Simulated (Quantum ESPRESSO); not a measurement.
# Sb2Au (Fm-3m) in Quantum ESPRESSO: reference runs, part 2 of 2

Quantum ESPRESSO 7.5. Earlier steps stand in the parts before.

### Step 3. Single point, PBE (atoms moved at random, drawn with an rms of 0.05 Å)

Input file pw.in:

```
&CONTROL
  calculation = 'scf'
  prefix = 'pwscf'
  outdir = './tmp'
  pseudo_dir = './pseudo'
  tprnfor = .true.
  tstress = .true.
  disk_io = 'nowf'
/
&SYSTEM
  ibrav = 0
  nat = 3
  ntyp = 2
  ecutwfc = 60
  ecutrho = 440
  nbnd = 34
  occupations = 'smearing'
  smearing = 'fd'
  degauss = 0.00367493
/
&ELECTRONS
  conv_thr = 6d-10
  electron_maxstep = 120
  mixing_beta = 0.5
/
ATOMIC_SPECIES
Au   196.9666 Au_ONCV_PBE-1.0.oncvpsp.upf
Sb   121.7600 sb_pbe_v1.4.uspp.F.UPF
CELL_PARAMETERS angstrom
   0.0000000000    3.3280000000    3.3280000000
   3.3280000000    0.0000000000    3.3280000000
   3.3280000000    3.3280000000    0.0000000000
ATOMIC_POSITIONS crystal
Au     0.0008380000    0.0049710000   -0.0068820000
Sb     0.7453730000    0.7649900000    0.7400280000
Sb     0.2394090000    0.2627290000    0.2529540000
K_POINTS automatic
7 7 7 0 0 0
```

Potentials or basis: SSSP 1.3 efficiency PBE.

The run is started by

```bash
$ OMP_NUM_THREADS=1 pw.x -in pw.in > pw.out
```

pw.out:

```text
This program is part of the open-source Quantum ESPRESSO suite
     for quantum simulation of materials; please cite
         "P. Giannozzi et al., J. Phys.:Condens. Matter 21 395502 (2009);
         "P. Giannozzi et al., J. Phys.:Condens. Matter 29 465901 (2017);
         "P. Giannozzi et al., J. Chem. Phys. 152 154105 (2020);
     in publications or presentations arising from this work. More details at

     G-vector sticks info
     --------------------
     sticks:   dense  smooth     PW     G-vecs:    dense   smooth      PW
     Sum        2407    1285    379                77665    30923    4957

     Using Slab Decomposition

     bravais-lattice index     =            0
     lattice parameter (alat)  =       8.8940  a.u.
     unit-cell volume          =     497.4811 (a.u.)^3
     number of atoms/cell      =            3
     number of atomic types    =            2
     number of electrons       =        49.00
     number of Kohn-Sham states=           34
     kinetic-energy cutoff     =      60.0000  Ry
     charge density cutoff     =     440.0000  Ry
     scf convergence threshold =      6.0E-10
     mixing beta               =       0.5000
     number of iterations used =            8  plain     mixing
     Exchange-correlation=  SLA  PW   PBX  PBC
                           (   1   4   3   4   0   0   0)

     celldm(1)=   8.894001  celldm(2)=   0.000000  celldm(3)=   0.000000
     celldm(4)=   0.000000  celldm(5)=   0.000000  celldm(6)=   0.000000

     crystal axes: (cart. coord. in units of alat)
               a(1) = (   0.000000   0.707107   0.707107 )
               a(2) = (   0.707107   0.000000   0.707107 )
               a(3) = (   0.707107   0.707107   0.000000 )

     reciprocal axes: (cart. coord. in units 2 pi/alat)
               b(1) = ( -0.707107  0.707107  0.707107 )
               b(2) = (  0.707107 -0.707107  0.707107 )
               b(3) = (  0.707107  0.707107 -0.707107 )

     PseudoPot. # 1 for Au read from file:
     Au_ONCV_PBE-1.0.oncvpsp.upf
     Pseudo is Norm-conserving, Zval = 19.0
     Generated using ONCVPSP code by D. R. Hamann
     Using radial grid of 1278 points,  8 beta functions with:
                l(1) =   0
                l(2) =   0
                l(3) =   1
                l(4) =   1
                l(5) =   2
                l(6) =   2
                l(7) =   3
                l(8) =   3

     PseudoPot. # 2 for Sb read from file:
     sb_pbe_v1.4.uspp.F.UPF
     Pseudo is Ultrasoft + core correction, Zval = 15.0
     Generated by new atomic code, or converted to UPF format
     Using radial grid of  891 points,  6 beta functions with:
                l(1) =   0
                l(2) =   0
                l(3) =   1
                l(4) =   1
                l(5) =   2
                l(6) =   2
     Q(r) pseudized with  8 coefficients,  rinner =    1.350   1.350   1.350
                                                       1.350   1.350

     atomic species   valence    mass     pseudopotential
     Au               19.00   196.96660     Au( 1.00)
     Sb               15.00   121.76000     Sb( 1.00)

     No symmetry found

   Cartesian axes

     site n.     atom                  positions (alat units)
         1        Au     tau(   1) = (  -0.0013513  -0.0042738   0.0041076  )
         2        Sb     tau(   2) = (   1.0642084   1.0503371   1.0679879  )
         3        Sb     tau(   3) = (   0.3646429   0.3481532   0.3550652  )

     number of k points=   172  Fermi-Dirac smearing, width (Ry)=  0.0037

     Number of k-points >= 100: set verbosity='high' to print them.

     Dense  grid:    77665 G-vectors     FFT dimensions: (  60,  60,  60)

     Smooth grid:    30923 G-vectors     FFT dimensions: (  45,  45,  45)

     Initial potential from superposition of free atoms

     starting charge      46.9999, renormalised to      49.0000
     Starting wfcs are   28 randomized atomic wfcs +    6 random wfcs

     Self-consistent Calculation

     iteration #  1     ecut=    60.00 Ry     beta= 0.50
     Davidson diagonalization with overlap
     ethr =  1.00E-02,  avg # of iterations =  5.9

     total energy              =    -643.48544167 Ry
     estimated scf accuracy    <       2.71636093 Ry

     iteration #  2     ecut=    60.00 Ry     beta= 0.50
     Davidson diagonalization with overlap
     ethr =  5.54E-03,  avg # of iterations =  2.0

     total energy              =    -644.34922188 Ry
     estimated scf accuracy    <       1.31110733 Ry

     iteration #  3     ecut=    60.00 Ry     beta= 0.50
     Davidson diagonalization with overlap
     ethr =  2.68E-03,  avg # of iterations =  2.0

     total energy              =    -644.54331505 Ry
     estimated scf accuracy    <       0.01654402 Ry

     iteration #  4     ecut=    60.00 Ry     beta= 0.50
     Davidson diagonalization with overlap
     ethr =  3.38E-05,  avg # of iterations =  6.1

     total energy              =    -644.54699373 Ry
     estimated scf accuracy    <       0.00217771 Ry

     iteration #  5     ecut=    60.00 Ry     beta= 0.50
     Davidson diagonalization with overlap
     ethr =  4.44E-06,  avg # of iterations =  2.8
[... 22 lines left out ...]
     total energy              =    -644.54768810 Ry
     estimated scf accuracy    <       0.00000101 Ry

     iteration #  9     ecut=    60.00 Ry     beta= 0.50
     Davidson diagonalization with overlap
     ethr =  2.06E-09,  avg # of iterations =  2.0

     total energy              =    -644.54768833 Ry
     estimated scf accuracy    <       0.00000001 Ry

     iteration # 10     ecut=    60.00 Ry     beta= 0.50
     Davidson diagonalization with overlap
     ethr =  2.21E-11,  avg # of iterations =  2.9

     total energy              =    -644.54768833 Ry
     estimated scf accuracy    <          3.8E-09 Ry

     iteration # 11     ecut=    60.00 Ry     beta= 0.50
     Davidson diagonalization with overlap
     ethr =  7.81E-12,  avg # of iterations =  2.0

     End of self-consistent calculation

     Number of k-points >= 100: set verbosity='high' to print the bands.

     the Fermi energy is    13.8717 ev

!    total energy              =    -644.54768833 Ry
     estimated scf accuracy    <          6.9E-11 Ry
     smearing contrib. (-TS)   =      -0.00102502 Ry
     internal energy E=F+TS    =    -644.54666331 Ry

     The total energy is F=E-TS. E is the sum of the following terms:
     one-electron contribution =    -294.76668379 Ry
     hartree contribution      =     171.02960847 Ry
     xc contribution           =    -113.57976241 Ry
     ewald contribution        =    -407.22982557 Ry

     convergence has been achieved in  11 iterations

     Forces acting on atoms (cartesian axes, Ry/au):

     atom    1 type  1   force =     0.00680480   -0.00247752    0.00010516
     atom    2 type  2   force =     0.00157264    0.00441682   -0.00358665
     atom    3 type  2   force =    -0.00837744   -0.00193930    0.00348149

     Total force =     0.013167     Total SCF correction =     0.000002

     Computing stress (Cartesian axis) and pressure

          total   stress  (Ry/bohr**3)                   (kbar)     P=       92.81
   0.00062985   0.00000807  -0.00000804           92.65        1.19       -1.18
   0.00000807   0.00063117  -0.00001318            1.19       92.85       -1.94
  -0.00000804  -0.00001318   0.00063163           -1.18       -1.94       92.92

=------------------------------------------------------------------------------=
   JOB DONE.
=------------------------------------------------------------------------------=
```

Run time: 8.4 min. Hardware: 1 thread of Arm Neoverse V1, shared host; peak memory 0.69 GiB.

Results:

| Item | Value |
| --- | --- |
| Free energy | -8769.5181 eV |
| Pressure | 9.3 GPa |
| Largest force | 0.239 eV/Å |
| Band gap on the k mesh | none (metal or under the smearing width) |

Forces in eV/Å, atoms in the order of the input:
```
Au   0.175 -0.064  0.003
Sb   0.040  0.114 -0.092
Sb  -0.215 -0.050  0.090
```

Stress tensor (GPa, compression positive):
```
 9.27  0.12 -0.12
 0.12  9.28 -0.19
-0.12 -0.19  9.29
```

Levels at points of the mesh, in eV from the Fermi level:
```
           k point  band 20  band 21  band 22  band 23  band 24  band 25  band 26  band 27  band 28  band 29
(0.00, 0.00, 0.00)    -5.41    -5.41    -0.35    -0.34    -0.30     0.38     0.57     0.60     1.55     2.47
```

### Step 4. Single point, PBE, 23.10 Å³/atom

Input file pw.in:

```
&CONTROL
  calculation = 'scf'
  prefix = 'pwscf'
  outdir = './tmp'
  pseudo_dir = './pseudo'
  tprnfor = .true.
  tstress = .true.
  disk_io = 'nowf'
/
&SYSTEM
  ibrav = 0
  nat = 3
  ntyp = 2
  ecutwfc = 60
  ecutrho = 440
  nbnd = 34
  occupations = 'smearing'
  smearing = 'fd'
  degauss = 0.00367493
/
&ELECTRONS
  conv_thr = 6d-10
  electron_maxstep = 120
  mixing_beta = 0.5
/
ATOMIC_SPECIES
Au   196.9666 Au_ONCV_PBE-1.0.oncvpsp.upf
Sb   121.7600 sb_pbe_v1.4.uspp.F.UPF
CELL_PARAMETERS angstrom
   0.0000000000    3.2600625698    3.2600625698
   3.2600625698    0.0000000000    3.2600625698
   3.2600625698    3.2600625698    0.0000000000
ATOMIC_POSITIONS crystal
Au     0.0000000000    0.0000000000    0.0000000000
Sb     0.7500000000    0.7500000000    0.7500000000
Sb     0.2500000000    0.2500000000    0.2500000000
K_POINTS automatic
7 7 7 0 0 0
```

The run is started by

```bash
$ OMP_NUM_THREADS=1 pw.x -in pw.in > pw.out
```

Run time: 68 s. Hardware: 1 thread of Arm Neoverse V1, shared host; peak memory 0.37 GiB.

Results (log left out):

```
Free energy            : -8769.1644 eV
Pressure               : 17.4 GPa
Band gap on the k mesh : none (metal or under the smearing width)
```

### Step 5. Single point, PBE, 23.59 Å³/atom

Edit pw.in of step 4 so:

```diff
@@ -29,5 +29,5 @@
 CELL_PARAMETERS angstrom
-   0.0000000000    3.2600625698    3.2600625698
-   3.2600625698    0.0000000000    3.2600625698
-   3.2600625698    3.2600625698    0.0000000000
+   0.0000000000    3.2830215133    3.2830215133
+   3.2830215133    0.0000000000    3.2830215133
+   3.2830215133    3.2830215133    0.0000000000
 ATOMIC_POSITIONS crystal
```

The run is started by

```bash
$ OMP_NUM_THREADS=1 pw.x -in pw.in > pw.out
```

Wall time 68 s (1 thread of Arm Neoverse V1, shared host); peak memory 0.38 GiB.

The run converged. Its results:

```yaml
Free_energy: -8769.3107 eV
Pressure: 14.4 GPa
Band_gap_on_the_k_mesh: none (metal or under the smearing width)
```

### Step 6. Single point, PBE, 24.08 Å³/atom

Edit pw.in of step 5 so:

```diff
@@ -29,5 +29,5 @@
 CELL_PARAMETERS angstrom
-   0.0000000000    3.2830215133    3.2830215133
-   3.2830215133    0.0000000000    3.2830215133
-   3.2830215133    3.2830215133    0.0000000000
+   0.0000000000    3.3056637565    3.3056637565
+   3.3056637565    0.0000000000    3.3056637565
+   3.3056637565    3.3056637565    0.0000000000
 ATOMIC_POSITIONS crystal
```

Potentials or basis: SSSP 1.3 efficiency PBE.

The run is started by

```bash
$ OMP_NUM_THREADS=1 pw.x -in pw.in > pw.out
```

It took 68 s on 1 thread of Arm Neoverse V1, shared host; peak memory 0.38 GiB.

The run converged. Its results:

- Free energy: -8769.4306 eV
- Pressure: 11.6 GPa
- Band gap on the k mesh: none (metal or under the smearing width)

### Step 7. Single point, PBE, 24.57 Å³/atom

Edit pw.in of step 6 so:

```diff
@@ -29,5 +29,5 @@
 CELL_PARAMETERS angstrom
-   0.0000000000    3.3056637565    3.3056637565
-   3.3056637565    0.0000000000    3.3056637565
-   3.3056637565    3.3056637565    0.0000000000
+   0.0000000000    3.3280000000    3.3280000000
+   3.3280000000    0.0000000000    3.3280000000
+   3.3280000000    3.3280000000    0.0000000000
 ATOMIC_POSITIONS crystal
```

The run is started by

```bash
$ OMP_NUM_THREADS=1 pw.x -in pw.in > pw.out
```

It took 68 s on 1 thread of Arm Neoverse V1, shared host; peak memory 0.39 GiB.

Results (log left out):

```
Free energy            : -8769.5268 eV
Pressure               : 9.2 GPa
Band gap on the k mesh : none (metal or under the smearing width)
```

### Step 8. Single point, PBE, 25.06 Å³/atom

Edit pw.in of step 7 so:

```diff
@@ -29,5 +29,5 @@
 CELL_PARAMETERS angstrom
-   0.0000000000    3.3280000000    3.3280000000
-   3.3280000000    0.0000000000    3.3280000000
-   3.3280000000    3.3280000000    0.0000000000
+   0.0000000000    3.3500403774    3.3500403774
+   3.3500403774    0.0000000000    3.3500403774
+   3.3500403774    3.3500403774    0.0000000000
 ATOMIC_POSITIONS crystal
```

The run is started by

```bash
$ OMP_NUM_THREADS=1 pw.x -in pw.in > pw.out
```

Wall time 68 s (1 thread of Arm Neoverse V1, shared host); peak memory 0.4 GiB.

It converged, with:

* Free energy: -8769.6017 eV
* Pressure: 7.0 GPa
* Band gap on the k mesh: none (metal or under the smearing width)

### Step 9. Single point, PBE, 25.56 Å³/atom

Edit pw.in of step 8 so:

```diff
@@ -29,5 +29,5 @@
 CELL_PARAMETERS angstrom
-   0.0000000000    3.3500403774    3.3500403774
-   3.3500403774    0.0000000000    3.3500403774
-   3.3500403774    3.3500403774    0.0000000000
+   0.0000000000    3.3717944959    3.3717944959
+   3.3717944959    0.0000000000    3.3717944959
+   3.3717944959    3.3717944959    0.0000000000
 ATOMIC_POSITIONS crystal
```

Potentials or basis: SSSP 1.3 efficiency PBE.

The run is started by

```bash
$ OMP_NUM_THREADS=1 pw.x -in pw.in > pw.out
```

Run time: 70 s. Hardware: 1 thread of Arm Neoverse V1, shared host; peak memory 0.41 GiB.

The run converged. Its results:

- Free energy: -8769.6575 eV
- Pressure: 5.1 GPa
- Band gap on the k mesh: none (metal or under the smearing width)

### Step 10. Single point, PBE, 26.05 Å³/atom

Edit pw.in of step 9 so:

```diff
@@ -29,5 +29,5 @@
 CELL_PARAMETERS angstrom
-   0.0000000000    3.3717944959    3.3717944959
-   3.3717944959    0.0000000000    3.3717944959
-   3.3717944959    3.3717944959    0.0000000000
+   0.0000000000    3.3932714730    3.3932714730
+   3.3932714730    0.0000000000    3.3932714730
+   3.3932714730    3.3932714730    0.0000000000
 ATOMIC_POSITIONS crystal
```

The run is started by

```bash
$ OMP_NUM_THREADS=1 pw.x -in pw.in > pw.out
```

It took 65 s on 1 thread of Arm Neoverse V1, shared host; peak memory 0.41 GiB.

It converged, with:

- Free energy: -8769.6963 eV
- Pressure: 3.3 GPa
- Band gap on the k mesh: none (metal or under the smearing width)

### Step 11. Equation of state, PBE

This step only gathers the single runs of the series.

What came out:

| Quantity | Value |
| --- | --- |
| Equilibrium volume | 27.15 Å³/atom (rough: see the caveat) |
| Bulk modulus | 73 GPa (rough) |

Energy against volume, from the lowest point:
| volume (Å³/atom) | energy (meV/atom) |
| --- | --- |
| 23.099 | 177.28 |
| 23.590 | 128.51 |
| 24.082 | 88.55 |
| 24.573 | 56.49 |
| 25.064 | 31.52 |
| 25.556 | 12.91 |
| 26.047 | 0.00 |

Caveat: the minimum lies near or beyond the end of the volumes run. Spin-orbit coupling is left out, which matters for the levels of Au, Sb.

### Step 12. The runs side by side

```csv
task,cell,gap on the mesh (eV),pressure (GPa)
single point,as given,none,9.2
single point,"atoms moved at random, drawn with an rms of 0.05 Å",none,9.3
equation of state,as given,-,-
```

Alike in all rows: level PBE; potentials or basis SSSP 1.3 efficiency PBE; no spin polarisation; k mesh 7 × 7 × 7; cutoff (eV) 816; smearing fermi-dirac 0.05 eV.

Caveats: the minimum lies near or beyond the end of the volumes run (some runs).

Total energies depend on the potentials used, so only differences within one code and one set of settings carry meaning.
